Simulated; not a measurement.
# HfPd: one candidate structure, part 2 of 2

Aim: relax HfPd from this start, structure listed in a database for this formula (Cmcm, No. 63), and see where it ends.

DFT PBE, scalar-relativistic, plane waves, PAW. Earlier steps stand in the parts before.

### 3 Relaxing cell and atoms

The input, input.yaml:

```yaml
crystal:
  lattice:
    - [1.64046482, -5.149033025, 0.0]
    - [1.64046482, 5.149033025, 0.0]
    - [0.0, 0.0, 4.3485]
  atoms:
    - { symbol: Hf, position: [0.85748831, 0.14251169, 0.75] }
    - { symbol: Hf, position: [0.14251169, 0.85748831, 0.25] }
    - { symbol: Pd, position: [0.5891536, 0.4108464, 0.75] }
    - { symbol: Pd, position: [0.4108464, 0.5891536, 0.25] }
basis:
  ecutwfc: 420
kpoints:
  mp_grid: { grid: [14, 14, 10] }
hamiltonian:
  xc: pbe
scf:
  occupations: { method: gaussian, width: 0.1 }
output:
  forces: true
  stress: true
  eigenvalues: true
relax:
  adjacent_minimum: "off"
  f_tol: 0.01
  max_steps: 80
  cell: { stress_tol: 0.05 }
```

The run is started by

```
dft run input.yaml --threads 1 --pin off --max-ram 2560MiB --backend cpu --events-out ev --progress --plain --runs-dir out
```

Output:

```text
Warning: RAYON_NUM_THREADS=1 ignored (pool sized by the plan → 1); use --threads N
Engine: dft, aarch64-unknown-linux-gnu
Pseudopotentials: kind: paw
Pseudopotential: Hf, paw, valence charge 26, recommended cutoff 420 eV (normal), Hf.paw
Pseudopotential: Pd, paw, valence charge 18, recommended cutoff 420 eV (normal), Pd.paw
Functional definition: PBE
  parameter kappa = 0.804
  parameter beta = 0.06672455060314922
  exchange = pbe_x(kappa = kappa, mu = beta*pi^2/3)
  correlation = pbe_c(beta = beta)
Crystal: 4 atoms, lattice volume = 73.462 Å³
Basis set: ecut = 420 eV, 1427 PW (Γ), exchange–correlation on 80×80×60 points (8 copies of the dense FFT grid, shifted against one another)
Bands: 53, of which v1, the nominal top of the filled ones, is band 44 counted from 1 (43 counted from 0)
Symmetry: 8 space group operations
Space group: Cmcm (ITA 63), of the structure as read, at distance tolerance 4.2e-5 Å
k-points: 342 of 1960
Non-local potential: Hf, projectors of the file, l = 0: 3, l = 1: 2, l = 2: 2, l = 3: 3
Non-local potential: Pd, projectors of the file, l = 0: 2, l = 1: 2, l = 2: 2, l = 3: 1
PAW form: soft (Blöchl's): semilocal exchange-correlation on the pseudo side does not see the compensation charge
PAW one-centre angular grid: Hf, 590 points (default); XC on 64 Gauss nodes
PAW one-centre angular grid: Pd, 590 points (default); XC on 64 Gauss nodes
Initial density: superposition of atomic densities (neutral atoms: chi_scale 0, normalization atom), corrected by the library's trained network
Initial wavefunctions: pseudopotential atomic-orbital guess
Functional: x = pbe(κ = 0.804, μ = 0.2195149727645171), c = pbe(β = 0.06672455060314922)
SCF iter   1: F=—  HF=-45391.059179 eV  |F-HF|=—  |Δ(HF+E_count)|=         —  Δρ=5.18e-3  dr2=1.57e-2  ethr=1.77e-3  ⟨swp⟩=5.8  Hψ=59838  notcnv=0  defer=43
preconditioner: auto → Kerker (q_TF=auto, 2.812 Å⁻¹)  [metal: Δε(μ)=0.003 eV  Ē_g=14.768 eV  σ=0.100 eV  W_gap=0.02  n_scr=26 (ndim 8)  ℏωp=35.7 eV  f_vac=0.000  D(μ)=2.65/eV (n_scr^D=22)]
SCF iter   2: F=—  HF=-45391.058117 eV  |F-HF|=—  |Δ(HF+E_count)|=   1.06e-3  Δρ=2.97e-3  dr2=6.86e-3  ethr=1.79e-5  ⟨swp⟩=1.3  Hψ=21005  notcnv=0  defer=46
SCF iter   3: F=—  HF=-45391.057284 eV  |F-HF|=—  |Δ(HF+E_count)|=   8.34e-4  Δρ=6.94e-4  dr2=7.52e-4  ethr=7.80e-6  ⟨swp⟩=2.6  Hψ=26261  notcnv=0  defer=46
SCF iter   4: F=—  HF=-45391.057182 eV  |F-HF|=—  |Δ(HF+E_count)|=   1.02e-4  Δρ=3.64e-4  dr2=1.27e-4  ethr=8.54e-7  ⟨swp⟩=2.0  Hψ=31859  notcnv=0  defer=46
SCF iter   5: F=—  HF=-45391.057075 eV  |F-HF|=—  |Δ(HF+E_count)|=   1.07e-4  Δρ=1.68e-4  dr2=1.98e-5  ethr=1.45e-7  ⟨swp⟩=2.0  Hψ=31859  notcnv=0  defer=46
SCF iter   6: F=—  HF=-45391.057057 eV  |F-HF|=—  |Δ(HF+E_count)|=   1.77e-5  Δρ=4.15e-5  dr2=1.10e-6  ethr=2.25e-8  ⟨swp⟩=2.0  Hψ=22567  notcnv=0  defer=46
SCF iter   7: F=-45391.057057 eV  HF=-45391.057057 eV  |F-HF|=3.51e-8  |Δ(HF+E_count)|=   7.14e-8  Δρ=8.42e-6  dr2=5.28e-8  ethr=1.14e-10  ⟨swp⟩=7.5  Hψ=85468  notcnv=0
SCF 1 converged in 7 iterations: F = -45391.057057 eV  dr2 = 5.28e-8
relax step   1: F+E_penalty+E_count = -45391.05705725 eV  Δ(F+E_penalty+E_count) = +0.000e0 eV  max|allowed force component| = 8.971e-2 eV/Å  Δτ_max = 0.0000 Å  P = +4.088 GPa  Ω = 73.462 Å³  (7 SCF iters, dr2 threshold 1.00e-7 eV, accepted)
Crystal: 4 atoms, lattice volume = 79.869 Å³
Basis set: ecut = 420 eV, 1575 PW (Γ), exchange–correlation on 80×80×60 points (8 copies of the dense FFT grid, shifted against one another)
Initial density: handed on by an earlier stage of this run
Initial wavefunctions: those handed on with the density
iter 1 solved again at ethr=1.75e-3 eV; its pass at ethr=3.10e-3 eV (dr2=1.54e0 eV) is discarded
SCF iter   1: F=—  HF=-45391.230686 eV  |F-HF|=—  |Δ(HF+E_count)|=         —  Δρ=3.06e-2  dr2=1.54e0  ethr=1.75e-3  ⟨swp⟩=1.0  Hψ=75835  notcnv=0
preconditioner: auto → Kerker (q_TF=auto, 2.773 Å⁻¹)  [metal: Δε(μ)=0.006 eV  Ē_g=14.574 eV  σ=0.100 eV  W_gap=0.03  n_scr=26 (ndim 8)  ℏωp=34.3 eV  f_vac=0.000  D(μ)=3.12/eV (n_scr^D=26)]
SCF iter   2: F=—  HF=-45390.994333 eV  |F-HF|=—  |Δ(HF+E_count)|=   2.36e-1  Δρ=1.10e-2  dr2=7.19e-2  ethr=1.75e-3  ⟨swp⟩=2.0  Hψ=25550  notcnv=0
SCF iter   3: F=—  HF=-45390.980610 eV  |F-HF|=—  |Δ(HF+E_count)|=   1.37e-2  Δρ=5.40e-3  dr2=3.67e-2  ethr=8.17e-5  ⟨swp⟩=2.2  Hψ=32966  notcnv=0  defer=1
SCF iter   4: F=—  HF=-45390.973693 eV  |F-HF|=—  |Δ(HF+E_count)|=   6.92e-3  Δρ=1.38e-3  dr2=1.11e-3  ethr=4.17e-5  ⟨swp⟩=2.2  Hψ=30997  notcnv=0  defer=1
SCF iter   5: F=—  HF=-45390.971914 eV  |F-HF|=—  |Δ(HF+E_count)|=   1.78e-3  Δρ=6.27e-4  dr2=2.32e-4  ethr=1.26e-6  ⟨swp⟩=2.9  Hψ=34603  notcnv=0  defer=1
SCF iter   6: F=—  HF=-45390.971968 eV  |F-HF|=—  |Δ(HF+E_count)|=   5.35e-5  Δρ=1.48e-4  dr2=5.38e-5  ethr=2.64e-7  ⟨swp⟩=2.0  Hψ=31488  notcnv=0  defer=1
SCF iter   7: F=—  HF=-45390.971946 eV  |F-HF|=—  |Δ(HF+E_count)|=   2.14e-5  Δρ=6.52e-5  dr2=4.11e-6  ethr=6.12e-8  ⟨swp⟩=2.0  Hψ=29655  notcnv=0  defer=1
SCF iter   8: F=—  HF=-45390.971943 eV  |F-HF|=—  |Δ(HF+E_count)|=   3.56e-6  Δρ=1.90e-5  dr2=4.48e-7  ethr=4.67e-9  ⟨swp⟩=2.0  Hψ=32053  notcnv=0  defer=1
SCF iter   9: F=-45390.971942 eV  HF=-45390.971942 eV  |F-HF|=7.17e-9  |Δ(HF+E_count)|=   4.83e-7  Δρ=3.59e-6  dr2=1.70e-8  ethr=4.55e-10  ⟨swp⟩=9.5  Hψ=77837  notcnv=0
SCF 2 converged in 9 iterations: F = -45390.971942 eV  dr2 = 1.70e-8
relax step   2: F+E_penalty+E_count = -45390.97194206 eV  Δ(F+E_penalty+E_count) = +8.512e-2 eV  max|allowed force component| = 9.135e-2 eV/Å  Δτ_max = 0.0032 Å  P = -7.519 GPa  Ω = 79.869 Å³  energy of the carried Pulay correction = -2.336e-3 eV  (9 SCF iters, dr2 threshold 4.00e-7 eV, rejected (line search))
Crystal: 4 atoms, lattice volume = 75.629 Å³
Basis set: ecut = 420 eV, 1479 PW (Γ), exchange–correlation on 80×80×60 points (8 copies of the dense FFT grid, shifted against one another)
iter 1 solved again at ethr=7.94e-4 eV; its pass at ethr=3.10e-3 eV (dr2=6.99e-1 eV) is discarded
SCF iter   1: F=—  HF=-45391.185640 eV  |F-HF|=—  |Δ(HF+E_count)|=         —  Δρ=2.14e-2  dr2=6.98e-1  ethr=7.94e-4  ⟨swp⟩=1.1  Hψ=77467  notcnv=0
preconditioner: auto → Kerker (q_TF=auto, 2.798 Å⁻¹)  [metal: Δε(μ)=0.006 eV  Ē_g=14.703 eV  σ=0.100 eV  W_gap=0.04  n_scr=26 (ndim 8)  ℏωp=35.2 eV  f_vac=0.000  D(μ)=2.71/eV (n_scr^D=22)]
SCF iter   2: F=—  HF=-45391.113968 eV  |F-HF|=—  |Δ(HF+E_count)|=   7.17e-2  Δρ=1.02e-2  dr2=1.89e-1  ethr=7.93e-4  ⟨swp⟩=2.0  Hψ=19520  notcnv=0
SCF iter   3: F=—  HF=-45391.084775 eV  |F-HF|=—  |Δ(HF+E_count)|=   2.92e-2  Δρ=2.61e-3  dr2=1.38e-2  ethr=2.15e-4  ⟨swp⟩=1.8  Hψ=18669  notcnv=0
SCF iter   4: F=—  HF=-45391.083359 eV  |F-HF|=—  |Δ(HF+E_count)|=   1.42e-3  Δρ=1.28e-3  dr2=9.24e-4  ethr=1.57e-5  ⟨swp⟩=2.0  Hψ=34732  notcnv=0
SCF iter   5: F=—  HF=-45391.081813 eV  |F-HF|=—  |Δ(HF+E_count)|=   1.55e-3  Δρ=5.07e-4  dr2=1.25e-4  ethr=1.05e-6  ⟨swp⟩=2.0  Hψ=31949  notcnv=0
SCF iter   6: F=—  HF=-45391.081838 eV  |F-HF|=—  |Δ(HF+E_count)|=   2.51e-5  Δρ=8.40e-5  dr2=7.45e-6  ethr=1.42e-7  ⟨swp⟩=2.0  Hψ=27615  notcnv=0
SCF iter   7: F=—  HF=-45391.081813 eV  |F-HF|=—  |Δ(HF+E_count)|=   2.44e-5  Δρ=2.53e-5  dr2=5.56e-7  ethr=8.47e-9  ⟨swp⟩=2.4  Hψ=32191  notcnv=0
SCF iter   8: F=—  HF=-45391.081812 eV  |F-HF|=—  |Δ(HF+E_count)|=   1.11e-6  Δρ=7.01e-6  dr2=5.95e-8  ethr=6.32e-10  ⟨swp⟩=2.0  Hψ=31999  notcnv=0
SCF iter   9: F=—  HF=-45391.081812 eV  |F-HF|=—  |Δ(HF+E_count)|=   4.78e-8  Δρ=1.96e-6  dr2=4.22e-9  ethr=6.76e-11  ⟨swp⟩=2.0  Hψ=29554  notcnv=0
SCF iter  10: F=—  HF=-45391.081812 eV  |F-HF|=—  |Δ(HF+E_count)|=  8.37e-10  Δρ=7.54e-7  dr2=4.94e-10  ethr=4.80e-12  ⟨swp⟩=2.0  Hψ=29212  notcnv=0
SCF iter  11: F=-45391.081812 eV  HF=-45391.081812 eV  |F-HF|=0.00e0  |Δ(HF+E_count)|=  1.02e-10  Δρ=1.60e-7  dr2=3.01e-11  ethr=1.00e-12  ⟨swp⟩=7.3  Hψ=81843  notcnv=0
SCF 3 converged in 11 iterations: F = -45391.081812 eV  dr2 = 3.01e-11
relax step   3: F+E_penalty+E_count = -45391.08181216 eV  Δ(F+E_penalty+E_count) = -2.475e-2 eV  max|allowed force component| = 6.125e-3 eV/Å  Δτ_max = 0.0031 Å  P = -0.399 GPa  Ω = 75.629 Å³  energy of the carried Pulay correction = -8.123e-4 eV  (11 SCF iters, accepted)
Crystal: 4 atoms, lattice volume = 75.495 Å³
Basis set: ecut = 420 eV, 1475 PW (Γ), exchange–correlation on 80×80×60 points (8 copies of the dense FFT grid, shifted against one another)
iter 1 solved again at ethr=1.80e-6 eV; its pass at ethr=3.10e-3 eV (dr2=1.58e-3 eV) is discarded
SCF iter   1: F=—  HF=-45391.082553 eV  |F-HF|=—  |Δ(HF+E_count)|=         —  Δρ=1.23e-3  dr2=1.53e-3  ethr=1.80e-6  ⟨swp⟩=2.0  Hψ=70729  notcnv=0
preconditioner: auto → Kerker (q_TF=auto, 2.799 Å⁻¹)  [metal: Δε(μ)=0.008 eV  Ē_g=14.704 eV  σ=0.100 eV  W_gap=0.04  n_scr=26 (ndim 8)  ℏωp=35.2 eV  f_vac=0.000  D(μ)=2.79/eV (n_scr^D=22)]
SCF iter   2: F=—  HF=-45391.082267 eV  |F-HF|=—  |Δ(HF+E_count)|=   2.86e-4  Δρ=6.83e-4  dr2=4.49e-4  ethr=1.73e-6  ⟨swp⟩=1.2  Hψ=18211  notcnv=0
SCF iter   3: F=—  HF=-45391.082136 eV  |F-HF|=—  |Δ(HF+E_count)|=   1.31e-4  Δρ=1.38e-4  dr2=1.91e-5  ethr=5.10e-7  ⟨swp⟩=2.0  Hψ=22904  notcnv=0
SCF iter   4: F=—  HF=-45391.082121 eV  |F-HF|=—  |Δ(HF+E_count)|=   1.53e-5  Δρ=6.14e-5  dr2=1.65e-6  ethr=2.17e-8  ⟨swp⟩=2.0  Hψ=32634  notcnv=0
SCF iter   5: F=—  HF=-45391.082117 eV  |F-HF|=—  |Δ(HF+E_count)|=   3.56e-6  Δρ=2.58e-5  dr2=4.93e-7  ethr=1.88e-9  ⟨swp⟩=2.2  Hψ=32825  notcnv=0
SCF iter   6: F=-45391.082117 eV  HF=-45391.082117 eV  |F-HF|=5.55e-8  |Δ(HF+E_count)|=   4.56e-8  Δρ=1.05e-5  dr2=8.78e-8  ethr=4.55e-10  ⟨swp⟩=4.0  Hψ=64519  notcnv=0
SCF 4 converged in 6 iterations: F = -45391.082117 eV  dr2 = 8.78e-8
relax step   4: F+E_penalty+E_count = -45391.08211736 eV  Δ(F+E_penalty+E_count) = -3.052e-4 eV  max|allowed force component| = 4.274e-2 eV/Å  Δτ_max = 0.0047 Å  P = -0.130 GPa  Ω = 75.495 Å³  energy of the carried Pulay correction = -7.627e-4 eV  (6 SCF iters, dr2 threshold 4.00e-7 eV, accepted)
Crystal: 4 atoms, lattice volume = 75.435 Å³
iter 1 solved again at ethr=1.27e-6 eV; its pass at ethr=3.10e-3 eV (dr2=1.12e-3 eV) is discarded
SCF iter   1: F=—  HF=-45391.082641 eV  |F-HF|=—  |Δ(HF+E_count)|=         —  Δρ=9.07e-4  dr2=1.14e-3  ethr=1.27e-6  ⟨swp⟩=2.4  Hψ=63154  notcnv=0
preconditioner: auto → Kerker (q_TF=auto, 2.799 Å⁻¹)  [metal: Δε(μ)=0.002 eV  Ē_g=14.705 eV  σ=0.100 eV  W_gap=0.01  n_scr=26 (ndim 8)  ℏωp=35.3 eV  f_vac=0.000  D(μ)=2.79/eV (n_scr^D=22)]
SCF iter   2: F=—  HF=-45391.082461 eV  |F-HF|=—  |Δ(HF+E_count)|=   1.81e-4  Δρ=5.18e-4  dr2=3.77e-4  ethr=1.27e-6  ⟨swp⟩=1.0  Hψ=18133  notcnv=0
SCF iter   3: F=—  HF=-45391.082373 eV  |F-HF|=—  |Δ(HF+E_count)|=   8.76e-5  Δρ=1.08e-4  dr2=9.92e-6  ethr=4.29e-7  ⟨swp⟩=2.0  Hψ=23018  notcnv=0
SCF iter   4: F=—  HF=-45391.082359 eV  |F-HF|=—  |Δ(HF+E_count)|=   1.43e-5  Δρ=6.17e-5  dr2=2.28e-6  ethr=1.13e-8  ⟨swp⟩=2.0  Hψ=32514  notcnv=0
SCF iter   5: F=—  HF=-45391.082356 eV  |F-HF|=—  |Δ(HF+E_count)|=   2.26e-6  Δρ=2.80e-5  dr2=6.44e-7  ethr=2.59e-9  ⟨swp⟩=3.0  Hψ=37273  notcnv=0
SCF iter   6: F=-45391.082356 eV  HF=-45391.082356 eV  |F-HF|=1.51e-7  |Δ(HF+E_count)|=   4.86e-7  Δρ=8.30e-6  dr2=1.11e-7  ethr=1.30e-10  ⟨swp⟩=3.3  Hψ=75857  notcnv=0
SCF 5 converged in 6 iterations: F = -45391.082356 eV  dr2 = 1.11e-7
relax step   5: F+E_penalty+E_count = -45391.08235578 eV  Δ(F+E_penalty+E_count) = -2.384e-4 eV  max|allowed force component| = 4.761e-3 eV/Å  Δτ_max = 0.0039 Å  P = -0.003 GPa  Ω = 75.435 Å³  energy of the carried Pulay correction = -7.405e-4 eV  (6 SCF iters, dr2 threshold 1.14e-7 eV, accepted)
Initial wavefunctions: pseudopotential atomic-orbital guess (no wavefunctions were taken with the density)
iter 1 solved again at ethr=1.84e-8 eV; its pass at ethr=3.10e-3 eV (dr2=1.62e-5 eV) is discarded
SCF iter   1: F=—  HF=-45391.082979 eV  |F-HF|=—  |Δ(HF+E_count)|=         —  Δρ=1.80e-4  dr2=8.34e-7  ethr=1.84e-8  ⟨swp⟩=3.6  Hψ=111550  notcnv=0
preconditioner: auto → Kerker (q_TF=auto, 2.799 Å⁻¹)  [metal: Δε(μ)=0.000 eV  Ē_g=14.706 eV  σ=0.100 eV  W_gap=0.00  n_scr=26 (ndim 8)  ℏωp=35.3 eV  f_vac=0.000  D(μ)=2.80/eV (n_scr^D=22)]
SCF iter   2: F=—  HF=-45391.083021 eV  |F-HF|=—  |Δ(HF+E_count)|=   4.24e-5  Δρ=9.25e-5  dr2=3.84e-7  ethr=9.47e-10  ⟨swp⟩=2.7  Hψ=33374  notcnv=0
SCF iter   3: F=—  HF=-45391.083034 eV  |F-HF|=—  |Δ(HF+E_count)|=   1.27e-5  Δρ=5.22e-5  dr2=1.13e-7  ethr=4.36e-10  ⟨swp⟩=2.0  Hψ=26799  notcnv=0
SCF iter   4: F=—  HF=-45391.083039 eV  |F-HF|=—  |Δ(HF+E_count)|=   5.39e-6  Δρ=1.63e-5  dr2=1.78e-8  ethr=1.29e-10  ⟨swp⟩=2.8  Hψ=28297  notcnv=0
SCF iter   5: F=—  HF=-45391.083040 eV  |F-HF|=—  |Δ(HF+E_count)|=   5.62e-7  Δρ=2.35e-6  dr2=1.73e-9  ethr=2.03e-11  ⟨swp⟩=2.9  Hψ=31816  notcnv=0
SCF iter   6: F=—  HF=-45391.083040 eV  |F-HF|=—  |Δ(HF+E_count)|=   9.76e-9  Δρ=3.70e-7  dr2=1.17e-10  ethr=1.96e-12  ⟨swp⟩=2.0  Hψ=32477  notcnv=0
SCF iter   7: F=-45391.083040 eV  HF=-45391.083040 eV  |F-HF|=0.00e0  |Δ(HF+E_count)|=  1.46e-10  Δρ=8.06e-8  dr2=8.95e-12  ethr=1.00e-12  ⟨swp⟩=4.8  Hψ=69228  notcnv=0
SCF 6 converged in 7 iterations: F = -45391.083040 eV  dr2 = 8.95e-12
relax step   6: F+E_penalty+E_count = -45391.08303971 eV  Δ(F+E_penalty+E_count) = -6.839e-4 eV  max|allowed force component| = 4.448e-3 eV/Å  Δτ_max = 0.0000 Å  P = -0.009 GPa  Ω = 75.435 Å³  stress off target by 2.54e-2 GPa  SCF on the basis re-selected at this cell (its energy is not comparable with the rows above)  (7 SCF iters)
basis re-selected at this cell: Δ(F+E_penalty+E_count) = -6.839e-4 eV, ΔP = -0.006 GPa vs the last step (what re-selecting the basis moved, of the pressure what is left beyond the Pulay correction that the steps carried, after the strain that the cell walked since its last selection, with what the two solves' SCF thresholds leave and, on support functions, any second-order correction that the steps lacked; it is no measure of the basis error at this ecutwfc). This SCF's stress stands 2.54e-2 GPa from its target on what of the cell is left free (relax.cell.stress_tol is 5.00e-2 GPa) and its largest allowed force component is 4.45e-3 eV/Å (relax.f_tol is 1.00e-2 eV/Å): within both
SCF converged after 7 iterations
Free energy (F): -45391.083040 eV
Harris-Foulkes:  -45391.083040 eV  (|F-HF|=0.00e0)
Internal energy: -45391.069024 eV  (E = F + TS)
E sigma→0 (E₀):  -45391.076032 eV
Entropy (-TS):   -0.014015 eV (-3.504 meV/atom)
Fermi energy:    20.099031 eV
--- Per-component energies (eV) ---
  E_band       = -258.935323
  E_kinetic    = 1871.209408
  E_local      = -13885.820640  (includes V_loc(G=0)·N_el)
  E_nonlocal   = -2060.616015
  E_hartree    = 6291.113509
  E_xc         = -938.722813
  E_vxc        = -957.217841  (∫ρ·V_xc dr)
  E_paw        = -21352.279974  (= ΣΔE_a)
  E_vpaw       = 2191.282270  (= ΣTr[D̂ρ^β])
  E_aug_tail   = 0.000382  (compensation charges beyond the density's cutoff)
  E_ewald      = -15315.952881
  E_smearing   = -0.014015  (= −TS)
  E_closure    = 0.000000  (closes the sum)
  Σ components = -45391.083040   (vs F -45391.083040, Δ=0.00e0)
--- Forces (eV/Å), atoms counted from 1 ---
  atom   1  Hf     0.00000000    -0.00282980     0.00000000
  atom   2  Hf     0.00000000     0.00282980     0.00000000
  atom   3  Pd     0.00000000     0.00444769     0.00000000
  atom   4  Pd    -0.00000000    -0.00444769     0.00000000
  max |Σ_I F_I| component: 8.67e-19 eV/Å
--- Stress (GPa, compression-positive) ---
       -0.011614      -0.000000       0.000000
       -0.000000      -0.025361       0.000000
        0.000000       0.000000       0.010630
  P = ⅓ Tr σ = -0.0088 GPa (-0.088 kbar)
--- Band table (eV; the first three rows and the last of 342) ---
  k-point 0: bands = ["-65.2381", "-65.2272", "-42.4684", "-42.4575", "-31.0290", "-30.9699", "-30.9492", "-30.9174", "-30.8919", "-30.8784", "-11.1697", "-11.1473", "-11.0538", "-10.9957", "-10.9940", "-10.9567", "7.5591", "7.5654", "7.5658", "7.5694", "7.5799", "7.5830", "7.5841", "7.5901", "7.5915", "7.5919", "7.5930", "7.5992", "7.6006", "7.6076", "12.3084", "14.5587", "15.0044", "15.2056", "15.3571", "15.9139", "16.5316", "16.6366", "16.6399", "17.1115", "17.4298", "17.6081", "19.3996", "20.4699", "20.9264", "21.2316", "21.6560", "22.2741", "22.6785", "23.6756", "23.7705", "24.1158", "24.7547"]
  k-point 1: bands = ["-65.2378", "-65.2275", "-42.4682", "-42.4578", "-31.0281", "-30.9749", "-30.9447", "-30.9174", "-30.8915", "-30.8787", "-11.1697", "-11.1442", "-11.0581", "-10.9985", "-10.9935", "-10.9580", "7.5592", "7.5630", "7.5677", "7.5690", "7.5789", "7.5825", "7.5843", "7.5899", "7.5923", "7.5925", "7.5925", "7.5996", "7.6008", "7.6074", "12.4192", "14.5544", "15.0104", "15.2496", "15.4684", "15.9603", "16.4313", "16.6120", "16.7927", "17.0964", "17.2398", "17.6566", "19.5802", "20.1504", "20.8771", "21.1198", "21.6149", "22.2825", "22.3720", "23.8493", "23.8910", "24.0449", "24.5712"]
  k-point 2: bands = ["-65.2370", "-65.2282", "-42.4675", "-42.4587", "-31.0257", "-30.9843", "-30.9369", "-30.9174", "-30.8905", "-30.8796", "-11.1690", "-11.1364", "-11.0689", "-11.0070", "-10.9918", "-10.9616", "7.5592", "7.5603", "7.5680", "7.5691", "7.5770", "7.5810", "7.5850", "7.5894", "7.5913", "7.5935", "7.5940", "7.6007", "7.6013", "7.6066", "12.7432", "14.5706", "15.0598", "15.3718", "15.6895", "16.0884", "16.3560", "16.4696", "16.9048", "17.0128", "17.0590", "17.8183", "19.3513", "19.9458", "20.7170", "20.8179", "21.6296", "21.8560", "22.2722", "23.6480", "24.1541", "24.1628", "24.2160"]
  k-point 341: bands = ["-65.2326", "-65.2326", "-42.4636", "-42.4636", "-31.0092", "-31.0092", "-30.9204", "-30.9204", "-30.8849", "-30.8849", "-11.1963", "-11.1963", "-11.0179", "-11.0179", "-10.9786", "-10.9786", "7.5575", "7.5575", "7.5682", "7.5682", "7.5783", "7.5783", "7.5862", "7.5862", "7.5895", "7.5895", "7.6029", "7.6029", "7.6047", "7.6047", "15.2881", "15.2881", "15.4452", "15.4452", "15.9138", "15.9138", "16.2526", "16.2526", "16.3046", "16.3046", "17.0672", "17.0672", "18.5110", "18.5110", "20.7703", "20.7703", "22.1581", "22.1581", "22.2917", "22.2917", "23.7037", "23.7037", "23.9918"]
--- Relaxed structure (5 steps of the walk, 4 accepted, 1 SCFs on fresh bases) ---
  F+E_penalty+E_count = -45391.08303971 eV   max|allowed force component| = 4.448e-3 eV/Å   (the final SCF, on the basis selected at the relaxed cell)
  cell:  # Å, volume = 75.4349 Å³
    - [1.6681903235752056, -5.163092960714454, -6.830937075387244e-34]
    - [1.6681903235752056, 5.163092960714454, 1.2111482864467168e-33]
    - [2.9994532211895876e-34, 7.998697299912628e-34, 4.379121708873485]
  atoms:
    - { symbol: Hf, position: [0.8572909833584599, 0.14270901664154007, 0.7500000000000001] }
    - { symbol: Hf, position: [0.14270901664154007, 0.8572909833584599, 0.25] }
    - { symbol: Pd, position: [0.5889375567628117, 0.4110624432371883, 0.7500000000000001] }
    - { symbol: Pd, position: [0.4110624432371883, 0.5889375567628117, 0.25] }
```

Wall time 8.6 min (1 thread of Arm Neoverse V1, shared host); peak memory 1.1 GiB.

Relaxation path:

| step | E - E(step 1) (eV/cell) | largest force component (eV/Å) | pressure (GPa) | volume (Å³) |
| --- | --- | --- | --- | --- |
| 1 | 0.0000 | 0.0897 | 4.09 | 73.46 |
| 2 | 0.0851 | 0.0914 | -7.52 | 79.87 |
| 3 | -0.0248 | 0.0061 | -0.40 | 75.63 |
| 4 | -0.0251 | 0.0427 | -0.13 | 75.49 |
| 5 | -0.0253 | 0.0048 | 0.00 | 75.43 |
| 6 | -0.0260 | 0.0044 | -0.01 | 75.43 |

Step 1 is the start. Step 6 repeats the geometry before it on a plane-wave basis chosen anew for that cell, so its energy need not be comparable with the rows above. Step 2 was tried and not accepted.

Lengths and angles in the start's conventional setting:

|  | before | after | change |
| --- | --- | --- | --- |
| a (Å) | 3.281 | 3.336 | +1.7 % |
| b (Å) | 10.298 | 10.326 | +0.3 % |
| c (Å) | 4.348 | 4.379 | +0.7 % |
| volume (Å³/atom) | 18.37 | 18.86 | +2.7 % |
| shortest distance (Å) | 2.763 | 2.771 | +0.3 % |
| space group (0.01 Å) | Cmcm | Cmcm | same |

Forces and stress were held to the start's 8 operations: a distortion of lower symmetry was not tested.

### 4 Results

What follows sums up all 2 parts. Changes of volume or cell count from the first structure of part 1.

Formation energies count from the elements, computed with the same settings in runs not shown here.

```
                          quantity                                                                       value
               cell (conventional)  a = 3.336 Å, b = 10.326 Å, c = 4.379 Å, α = 90.00°, β = 90.00°, γ = 90.00°
                       space group                                                               Cmcm (No. 63)
                            volume                                                               18.86 Å³/atom
                   gap on the mesh                                                                none (metal)
formation energy from the elements                                                              -0.663 eV/atom
```

**Reading.** The space group stayed Cmcm, and from the first guess the volume went from 18.37 to 18.86 Å³/atom. With -0.66 eV/atom it lies under the elements, which doesn't yet make it stable against other compounds of them. The runs treat Hf without spin-orbit coupling.
